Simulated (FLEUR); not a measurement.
# Cu (Fm-3m) in FLEUR: further runs

Runs on Cu. Level: LDA (Moruzzi-Janak-Williams). Tasks: band structure, equation of state.

Program: FLEUR MaX-R8.1 (later development tree). These are calculated values, not measurements. Logs are shortened: lines on timing, memory, paths and dates and some standing lists are left out, and cuts for length are marked.

**1. The crystal as given**

The structure is cubic, space group Fm-3m (No. 225). Conventional cell: a = 3.615 Å, b = 3.615 Å, c = 3.615 Å, α = 90.00°, β = 90.00°, γ = 90.00°. Cu (site symmetry m-3m) has 12 Cu at 2.56 Å as nearest neighbours.

**2. Band structure, LDA (Moruzzi-Janak-Williams)**

Input file inp.xml:

```xml
<?xml version="1.0" encoding="UTF-8" standalone="no"?>
<fleurInput fleurInputVersion="0.39">
   <comment>
      Cu                                                                                                  
   </comment>
   <calculationSetup>
      <cutoffs Kmax="3.84" Gmax="11.9" GmaxXC="11.9" numbands="0"/>
      <scfLoop itmax="60" minDistance="0.00001" maxIterBroyd="15" imix="Anderson" alpha="0.05" precondParam="0.0" spinf="2.0" sdNocoIR="T"/>
      <coreElectrons ctail="T" frcor="F" kcrel="0" coretail_lmax="0"/>
      <xcFunctional name="mjw" relativisticCorrections="F"/>
      <magnetism jspins="1"/>
      <soc l_soc="F" theta="0.0" phi="0.0" spav="F"/>
      <expertModes spex="0" secvar="F"/>
      <geometryOptimization l_f="F" forcealpha="1.0" forcemix="BFGS" epsdisp="0.00001" epsforce="0.00001"/>
      <ldaU l_linMix="F" mixParam="0.05" spinf="1.0"/>
   </calculationSetup>
   <cell>
      <bzIntegration valenceElectrons="19.0" mode="hist" fermiSmearingEnergy="0.00183747">
         <kPointListSelection listName="default-1"/>
         <!-- k-points included here -->
         <xi:include xmlns:xi="http://www.w3.org/2001/XInclude" href="kpts.xml"> </xi:include>
      </bzIntegration>
      <!-- symmetry operations included here -->
      <xi:include xmlns:xi="http://www.w3.org/2001/XInclude" href="sym.xml"> </xi:include>
      <bulkLattice scale="1.0">
         <bravaisMatrix>
            <row-1>    0.0000000000000000     3.4156799702145002     3.4156799702145002</row-1>
            <row-2>    3.4156799702145002     0.0000000000000000     3.4156799702145002</row-2>
            <row-3>    3.4156799702145002     3.4156799702145002     0.0000000000000000</row-3>
         </bravaisMatrix>
      </bulkLattice>
   </cell>
   <atomSpecies>
      <species name="Copper (Cu)" element="Cu" atomicNumber="29">
         <mtSphere radius="2.24" gridPoints="741" logIncrement="0.017"/>
         <atomicCutoffs lmax="9" lnonsphr="7"/>
         <electronConfig flipSpins="F">
            <coreConfig>(1s1/2) (2s1/2) (2p1/2) (2p3/2)</coreConfig>
            <valenceConfig>(3s1/2) (3p1/2) (3p3/2) (4s1/2) (3d3/2) (3d5/2)</valenceConfig>
            <stateOccupation state="(4s1/2)" spinUp="0.500000" spinDown="0.500000"/>
         </electronConfig>
         <energyParameters s="4" p="4" d="3" f="4"/>
         <lo type="SCLO" l="0" n="3" eDeriv="0"/>
         <lo type="SCLO" l="1" n="3" eDeriv="0"/>
         <lo type="SCLO" l="1" n="3" eDeriv="1"/>
         <lo type="SCLO" l="2" n="3" eDeriv="2"/>
         <lo type="SCLO" l="3" n="4" eDeriv="2"/>
      </species>
   </atomSpecies>
   <atomGroups>
      <atomGroup species="Copper (Cu)">
         <relPos label="                   1">.0000000000 .0000000000 .0000000000</relPos>
         <force calculate="T" relaxXYZ="TTT"/>
      </atomGroup>
   </atomGroups>
   <output dos="F" band="F" slice="F">
      <checks vchk="F" cdinf="F"/>
      <bandDOS minEnergy="-.5*Htr" maxEnergy="0.5*Htr" sigma="0.015" storeEVData="T"/>
      <vacuumDOS vacdos="F" integ="F" star="F" nstars="0" locx1="0.0" locy1="0.0" locx2="0.0" locy2="0.0" nstm="0" tworkf="0.0"/>
      <unfoldingBand unfoldBand="F" supercellX="1" supercellY="1" supercellZ="1"/>
      <plotting iplot="0" polar="F">
         <plot TwoD="T" vec1="  1.0  0.0  0.0" vec2="  0.0  1.0  0.0" vec3="  0.0  0.0  1.0" zero="  0.0  0.0  0.0" file="plot"/>
      </plotting>
      <chargeDensitySlicing numkpt="0" minEigenval="0.0" maxEigenval="0.0" nnne="0" pallst="F"/>
      <specialOutput eonly="F"/>
      <moessbauerParams electricFieldGradient="T" isomerShift="T" coreHyperfine="T" valenceHyperfine="T"/>
      <magneticCircularDichroism mcd="F" energyLo="-10.0" energyUp="0.0"/>
   </output>
  <!-- We include the file relax.xml here to enable relaxations (see documentation) -->
  <xi:include xmlns:xi="http://www.w3.org/2001/XInclude" href="relax.xml"> <xi:fallback/> </xi:include>
</fleurInput>
```

Input file crystal.txt:

```
Cu
&input cartesian=F /
0.0000000000  1.8075000000  1.8075000000
1.8075000000  0.0000000000  1.8075000000
1.8075000000  1.8075000000  0.0000000000
1.8897261246
1.0 1.0 1.0

1
29 0.0000000000  0.0000000000  0.0000000000

&kpt div1=13 div2=13 div3=13 gamma=T /
```

Input file inp.xml (bands):

```
<?xml version="1.0" encoding="UTF-8" standalone="no"?>
<fleurInput fleurInputVersion="0.39">
   <comment>
      Cu                                                                                                  
   </comment>
   <calculationSetup>
      <cutoffs Kmax="3.84" Gmax="11.9" GmaxXC="11.9" numbands="0"/>
      <scfLoop itmax="60" minDistance="0.00001" maxIterBroyd="15" imix="Anderson" alpha="0.05" precondParam="0.0" spinf="2.0" sdNocoIR="T"/>
      <coreElectrons ctail="T" frcor="F" kcrel="0" coretail_lmax="0"/>
      <xcFunctional name="mjw" relativisticCorrections="F"/>
      <magnetism jspins="1"/>
      <soc l_soc="F" theta="0.0" phi="0.0" spav="F"/>
      <expertModes spex="0" secvar="F"/>
      <geometryOptimization l_f="F" forcealpha="1.0" forcemix="BFGS" epsdisp="0.00001" epsforce="0.00001"/>
      <ldaU l_linMix="F" mixParam="0.05" spinf="1.0"/>
   </calculationSetup>
   <cell>
      <bzIntegration valenceElectrons="19.0" mode="hist" fermiSmearingEnergy="0.00183747">
         <kPointListSelection listName="path-1"/>
         <!-- k-points included here -->
         <xi:include xmlns:xi="http://www.w3.org/2001/XInclude" href="kpts.xml"> </xi:include>
      </bzIntegration>
      <!-- symmetry operations included here -->
      <xi:include xmlns:xi="http://www.w3.org/2001/XInclude" href="sym.xml"> </xi:include>
      <bulkLattice scale="1.0">
         <bravaisMatrix>
            <row-1>    0.0000000000000000     3.4156799702145002     3.4156799702145002</row-1>
            <row-2>    3.4156799702145002     0.0000000000000000     3.4156799702145002</row-2>
            <row-3>    3.4156799702145002     3.4156799702145002     0.0000000000000000</row-3>
         </bravaisMatrix>
      </bulkLattice>
   </cell>
   <atomSpecies>
      <species name="Copper (Cu)" element="Cu" atomicNumber="29">
         <mtSphere radius="2.24" gridPoints="741" logIncrement="0.017"/>
         <atomicCutoffs lmax="9" lnonsphr="7"/>
         <electronConfig flipSpins="F">
            <coreConfig>(1s1/2) (2s1/2) (2p1/2) (2p3/2)</coreConfig>
            <valenceConfig>(3s1/2) (3p1/2) (3p3/2) (4s1/2) (3d3/2) (3d5/2)</valenceConfig>
            <stateOccupation state="(4s1/2)" spinUp="0.500000" spinDown="0.500000"/>
         </electronConfig>
         <energyParameters s="4" p="4" d="3" f="4"/>
         <lo type="SCLO" l="0" n="3" eDeriv="0"/>
         <lo type="SCLO" l="1" n="3" eDeriv="0"/>
         <lo type="SCLO" l="1" n="3" eDeriv="1"/>
         <lo type="SCLO" l="2" n="3" eDeriv="2"/>
         <lo type="SCLO" l="3" n="4" eDeriv="2"/>
      </species>
   </atomSpecies>
   <atomGroups>
      <atomGroup species="Copper (Cu)">
         <relPos label="                   1">.0000000000 .0000000000 .0000000000</relPos>
         <force calculate="T" relaxXYZ="TTT"/>
      </atomGroup>
   </atomGroups>
   <output dos="F" band="T" slice="F">
      <checks vchk="F" cdinf="F"/>
      <bandDOS minEnergy="-.5*Htr" maxEnergy="0.5*Htr" sigma="0.015" storeEVData="T"/>
      <vacuumDOS vacdos="F" integ="F" star="F" nstars="0" locx1="0.0" locy1="0.0" locx2="0.0" locy2="0.0" nstm="0" tworkf="0.0"/>
      <unfoldingBand unfoldBand="F" supercellX="1" supercellY="1" supercellZ="1"/>
      <plotting iplot="0" polar="F">
         <plot TwoD="T" vec1="  1.0  0.0  0.0" vec2="  0.0  1.0  0.0" vec3="  0.0  0.0  1.0" zero="  0.0  0.0  0.0" file="plot"/>
      </plotting>
      <chargeDensitySlicing numkpt="0" minEigenval="0.0" maxEigenval="0.0" nnne="0" pallst="F"/>
      <specialOutput eonly="F"/>
      <moessbauerParams electricFieldGradient="T" isomerShift="T" coreHyperfine="T" valenceHyperfine="T"/>
      <magneticCircularDichroism mcd="F" energyLo="-10.0" energyUp="0.0"/>
   </output>
  <!-- We include the file relax.xml here to enable relaxations (see documentation) -->
  <xi:include xmlns:xi="http://www.w3.org/2001/XInclude" href="relax.xml"> <xi:fallback/> </xi:include>
</fleurInput>
```

Potentials or basis: all-electron, FLAPW.

Started as:

```
$ inpgen -f crystal.txt -profile fastHighL
$ # inp.xml edited to the form shown
$ fleur_MPI
$ fleur_MPI   # second run, on inp.xml (bands)
```

Log:

```text
Welcome to FLEUR        (www.flapw.de)
      MaX-Release 8.1          (www.max-centre.eu)

 ========== k-point set info ==========
 Selected k-point list: default-1
 k-point list type: mesh
 13 x 13 x 13
 Number of k points: 84

 ------------Calculation Setup---------------------------
 Number of MPI-tasks      :            1
 Number of PE/node        :            1
 Number of OMP-threads    :            1
 Most efficient MPI parallelization for:
           1           2           3           4           6           7          12          14          21          28          42          84
 Additional eigenvalue parallelization possible
 Number of basis functions:          116
 Approximate size of matrices (H+S) per k-point:         0.000 GB
 --------------------------------------------------------
 Iteration:     1   Distance:      38.40148149 me/bohr^3
 Iteration:     2   Distance:      28.13174911 me/bohr^3
 Iteration:     3   Distance:       7.91103755 me/bohr^3
 Iteration:     4   Distance:       9.18557059 me/bohr^3
 Iteration:     5   Distance:       1.27166257 me/bohr^3
 Iteration:     6   Distance:       3.74477818 me/bohr^3
 Iteration:     7   Distance:       0.55064612 me/bohr^3
 Iteration:     8   Distance:       0.39503604 me/bohr^3
 Iteration:     9   Distance:       0.02402890 me/bohr^3
 Iteration:    10   Distance:       0.00236622 me/bohr^3
 Iteration:    11   Distance:       0.00043536 me/bohr^3
 Iteration:    12   Distance:       0.00008899 me/bohr^3
 Iteration:    13   Distance:       0.00003662 me/bohr^3
 Iteration:    14   Distance:       0.00000020 me/bohr^3

 ********************************************************************
 Run finished successfully
 Stop message:
   all done
 ********************************************************************
```

output (bands):

```text
Welcome to FLEUR        (www.flapw.de)
      MaX-Release 8.1          (www.max-centre.eu)

 ========== k-point set info ==========
 Selected k-point list: path-1
 k-point list type: path
 Number of k points: 60

 ------------Calculation Setup---------------------------
 Number of MPI-tasks      :            1
 Number of PE/node        :            1
 Number of OMP-threads    :            1
 Most efficient MPI parallelization for:
           1           2           3           4           5           6          10          12          15          20          30          60
 Additional eigenvalue parallelization possible
 Number of basis functions:          119
 Approximate size of matrices (H+S) per k-point:         0.000 GB
 --------------------------------------------------------
 Fermi energy correction for insulators:
 No automatic correction of the Fermi energy has been performed.

 Note: Band structure data (together with different weights) is also stored in the banddos.hdf file.
       A convenient way of extracting and plotting the data from that file is by making use of the

 ********************************************************************
 Run finished successfully
 Stop message:
   Charge density postprocessing done.
 ********************************************************************
```

out.xml (last iteration):

```text
<iteration numberForCurrentRun="   14" overallNumber="   14">
         <energyParameters units="Htr">
            <atomicEP atomType="1" spin="1" branch="4s" branchLowest="-3.82" branchHighest="1.61" value="0.1330159379"/>
            <atomicEP atomType="1" spin="1" branch="4p" branchLowest="-2.27" branchHighest="2.23" value="0.2851740811"/>
            <atomicEP atomType="1" spin="1" branch="3d" branchLowest="-9.99" branchHighest="0.27" value="0.1762872646"/>
            <atomicEP atomType="1" spin="1" branch="4f" branchLowest="-9.99" branchHighest="3.74" value="0.6129620873"/>
            <loAtomicEP atomType="1" spin="1" branch="3s" branchLowest="-38.60" branchHighest="-3.82" value="-3.8279261360"/>
            <loAtomicEP atomType="1" spin="1" branch="3p" branchLowest="-33.31" branchHighest="-2.27" value="-2.2790018971"/>
            <loAtomicEP atomType="1" spin="1" branch="3p" branchLowest="-33.31" branchHighest="-2.27" value="-2.2790018971"/>
            <loAtomicEP atomType="1" spin="1" branch="3d" branchLowest="-9.99" branchHighest="0.27" value="0.1730215245"/>
            <loAtomicEP atomType="1" spin="1" branch="4f" branchLowest="-9.99" branchHighest="3.74" value="0.6129641243"/>
         </energyParameters>
         <eigenvalues>
            <eigenvaluesAt spin="1" ikpt="1" k_x="0.00000000" k_y="0.00000000" k_z="0.00000000">
                      -3.8284554853       -2.2761577323       -2.2761577323       -2.2761577323       -0.0694598644
                       0.1656921084        0.1656921084        0.1656921084        0.1969409182        0.1969409182
                       1.1111415154        1.1997644959        1.1997644959        1.1997644959        1.2939866771
            </eigenvaluesAt>
            <eigenvaluesAt spin="1" ikpt="2" k_x="0.00000000" k_y="0.00000000" k_z="0.07692308">
                      -3.8284250351       -2.2763905838       -2.2761923975       -2.2761923975       -0.0615430955
                       0.1640222657        0.1671919870        0.1671919870        0.1963780609        0.1963780609
                       1.0548789271        1.1416896167        1.1774093078        1.1774093078        1.3276014644
            </eigenvaluesAt>
            <eigenvaluesAt spin="1" ikpt="3" k_x="0.00000000" k_y="0.00000000" k_z="0.15384615">
                      -3.8283409231       -2.2770404335       -2.2762883037       -2.2762883037       -0.0383379343
                       0.1598450503        0.1704532572        0.1704532572        0.1958470290        0.1958470290
                       0.9117543474        1.1283782980        1.1435949299        1.1435949299        1.3654999445
            </eigenvaluesAt>
            <eigenvaluesAt spin="1" ikpt="4" k_x="0.00000000" k_y="0.00000000" k_z="0.23076923">
                      -3.8282218488       -2.2779514052       -2.2764264078       -2.2764264078       -0.0019954535
                       0.1562774852        0.1718743091        0.1718743091        0.1985422830        0.1985422830
                       0.7674078669        1.1121401358        1.1160990386        1.1160990386        1.3389402086
            </eigenvaluesAt>
         </eigenvalues>
         <bandgap value="0.0491651556" units="eV"/>
         <sumValenceSingleParticleEnergies value="-19.5037901664" units="Htr"/>
         <FermiEnergy value="0.2833901502" units="Htr"/>
         <valenceDensity>
            <mtCharges spin="1">
               <mtCharge atomType="1" total="17.9314596" s="2.4297113" p="6.3493945" d="9.1317917" f="0.0159363"/>
            </mtCharges>
            <spinDependentCharge spin="1" total="19.0000000" interstitial="1.0685404" mtSpheres="17.9314596"/>
            <totalCharge value="19.0000000000"/>
         </valenceDensity>
         <coreStates atomType="     1" atomicNumber=" 29" spin="1" kinEnergy="   1459.6962733990" eigValSum="   -925.4155597869" lostElectrons=" 0.000000">
            <state n="1" l="0" j="0.5" energy="-324.1672038348" weight="1.0000000000"/>
            <state n="2" l="0" j="0.5" energy="-38.6012533080" weight="1.0000000000"/>
            <state n="2" l="1" j="0.5" energy="-33.8139925462" weight="1.0000000000"/>
            <state n="2" l="1" j="1.5" energy="-33.0626651022" weight="2.0000000000"/>
         </coreStates>
         <allElectronCharges>
            <spinDependentCharge spin="1" total="29.0000000" interstitial="1.0685404" mtSpheres="27.9314596"/>
            <totalCharge value="29.0000000001"/>
         </allElectronCharges>
         <moessbauerParams unitsHFF="kG" unitsIS="e/bohr^3" unitsEFG="Htr/bohr^2">
            <coreIsomerShift atomType="1" isTotal="21894.04447">
               <shell n="1" l="0" isomerShift="19939.16837"/>
               <shell n="2" l="0" isomerShift="1941.21171"/>
               <shell n="2" l="1" isomerShift="13.66438"/>
            </coreIsomerShift>
            <isomerShift atomType="1" nucleusRadius="0.0000943" averageDensity="22190.32235"/>
            <electricFieldGradient atomType="1" VXX="0.00000" VYY="0.00000" VZZ="0.00000" asymParam="0.00000">
            </electricFieldGradient>
         </moessbauerParams>
         <totalEnergy                                    value="    -1652.4268040210" units="Htr">
            <sumOfEigenvalues                            value="     -944.9193499533">
               <coreElectrons value="-925.4155597869"/>
               <valenceElectrons value="-19.5037901664"/>
            </sumOfEigenvalues>
            <densityCoulombPotentialIntegral value="-2538.8389703289"/>
            <densityEffectivePotentialIntegral value="-2624.8420333782"/>
            <chargeDenXCDenIntegral value="-64.9725849114"/>
            <FockExchangeEnergyValence value="0.0000000000"/>
            <FockExchangeEnergyCore value="0.0000000000"/>
            <atomTypeDependentContributions atomType="1">
               <electronNucleiInteractionDifferentMTs value="1986.9733130357"/>
               <MadelungTerm value="-10.9841043344"/>
            </atomTypeDependentContributions>
            <tkbTimesEntropy value="0.0000966590"/>
            <freeEnergy value="-1652.4269006800"/>
            <extrapolationTo0K value="-1652.4268523505"/>
         </totalEnergy>
         <densityConvergence units="me/bohr^3">
            <chargeDensity spin="1" distance="0.0000001980"/>
         </densityConvergence>
      </iteration>
```

It took 7.1 s on 1 thread of Intel Xeon Platinum 8375C at 2.90GHz (Ice Lake), shared host; peak memory 0.05 GiB.

What came out:

| Item | Value |
| --- | --- |
| Free energy | -44964.8266 eV |
| Band gap along the path | none (metal or under the smearing width) |
| Valence electrons inside the program's atomic spheres | Cu 17.93 (radii Cu 2.24 bohr) |

Levels at the corners of the path, in eV from the Fermi level:
```csv
point,band 6,band 7,band 8,band 9,band 10,band 11,band 12,band 13
Γ,-3.20,-3.20,-3.20,-2.35,-2.35,22.52,24.94,24.94
X,-4.62,-1.79,-1.63,-1.63,1.25,6.91,12.77,12.77
W,-3.72,-3.72,-2.40,-1.63,5.99,5.99,8.18,8.44
K,-4.26,-2.94,-2.21,-1.83,4.12,5.52,7.59,14.85
Γ,-3.20,-3.20,-3.20,-2.35,-2.35,22.52,24.94,24.94
L,-3.23,-3.23,-1.78,-1.78,-1.21,3.53,21.03,21.68
U,-4.26,-2.94,-2.21,-1.83,4.12,5.52,7.59,14.85
W,-3.72,-3.72,-2.40,-1.63,5.99,5.99,8.18,8.44
L,-3.23,-3.23,-1.78,-1.78,-1.21,3.53,21.03,21.68
K,-4.26,-2.94,-2.21,-1.83,4.12,5.52,7.59,14.85
U,-4.26,-2.94,-2.21,-1.83,4.12,5.52,7.59,14.85
X,-4.62,-1.79,-1.63,-1.63,1.25,6.91,12.77,12.77
```

Core levels (eV from the Fermi level):
```
atom                                                    levels
1 Cu  1s1/2 -8828.8, 2s1/2 -1058.1, 2p1/2 -927.8, 2p3/2 -907.4
```

**3. Equation of state, LDA (Moruzzi-Janak-Williams), 11.10 Å³/atom (volume scaled by 0.94)**

inp.xml, as its differences from that of step 2:

```diff
@@ -6,3 +6,3 @@
    <calculationSetup>
-      <cutoffs Kmax="3.84" Gmax="11.9" GmaxXC="11.9" numbands="0"/>
+      <cutoffs Kmax="3.93" Gmax="12.2" GmaxXC="12.2" numbands="0"/>
       <scfLoop itmax="60" minDistance="0.00001" maxIterBroyd="15" imix="Anderson" alpha="0.05" precondParam="0.0" spinf="2.0" sdNocoIR="T"/>
@@ -24,3 +24,3 @@
       <xi:include xmlns:xi="http://www.w3.org/2001/XInclude" href="sym.xml"> </xi:include>
-      <bulkLattice scale="1.0">
+      <bulkLattice scale="0.9795861087">
          <bravaisMatrix>
@@ -34,3 +34,3 @@
       <species name="Copper (Cu)" element="Cu" atomicNumber="29">
-         <mtSphere radius="2.24" gridPoints="741" logIncrement="0.017"/>
+         <mtSphere radius="2.19" gridPoints="741" logIncrement="0.017"/>
          <atomicCutoffs lmax="9" lnonsphr="7"/>
```

Potentials or basis: all-electron, FLAPW.

Started as:

```
$ inpgen -f crystal.txt -profile fastHighL
$ # inp.xml edited to the form shown
$ fleur_MPI
```

Run time: 5.2 s. Hardware: 1 thread of Intel Xeon Platinum 8375C at 2.90GHz (Ice Lake), shared host; peak memory 0.08 GiB.

It converged, with:

```yaml
Free_energy: -44964.8598 eV
Band_gap_on_the_k_mesh: none (metal or under the smearing width)
Valence_electrons_inside_the_program's_atomic_spheres: Cu 17.88 (radii Cu 2.19 bohr)
```

(Continued in part 2 of 2.)
